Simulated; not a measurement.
Crystal: BeNi.

```xyz
2
Lattice="2.5870 0.0000 0.0000 0.0000 2.5870 0.0000 0.0000 0.0000 2.5870" Properties=species:S:1:pos:R:3 pbc="T T T"
Ni    1.2935    1.2935    1.2935
Be    0.0000    0.0000    0.0000
```

The cell comes from a database or a generator and needn't be the stable form of this composition.

Base run:

```yaml
Program: an electronic-structure code
Functional: LDA
Potentials_or_basis: all-electron LAPW, scalar-relativistic
Cutoff: 284 eV
Density_cutoff: 1134 eV
Basis_error_allowed: 0.001 eV/atom
k_mesh: 10 × 10 × 10
Occupations: fermi-dirac, width 0.05 eV
Spin: collinear spin, ferromagnetic start
Starting_moments: "[1.0, 0.0] μB"
```

Its results: pressure -7.4 GPa; net moment 0.00 μB per cell.

Task: The run is repeated on the same cell with these changes: functional from LDA to r2SCAN. What comes out?

Result: Pressure 0.6 GPa; net moment 0.11 μB per cell; site moments Ni +0.11; Be -0.00 μB.

Not every run made on this cell is shown here.

Wall time of the runs with 2 atoms in the input: LDA band structure, 11 s; r2SCAN band structure, 18 s. They ran on 2 threads of AMD EPYC 7R43 (Zen 3). The times give a sense of scale, and aren't a controlled comparison. The hosts were shared, so the times are rough. The program was a development build.
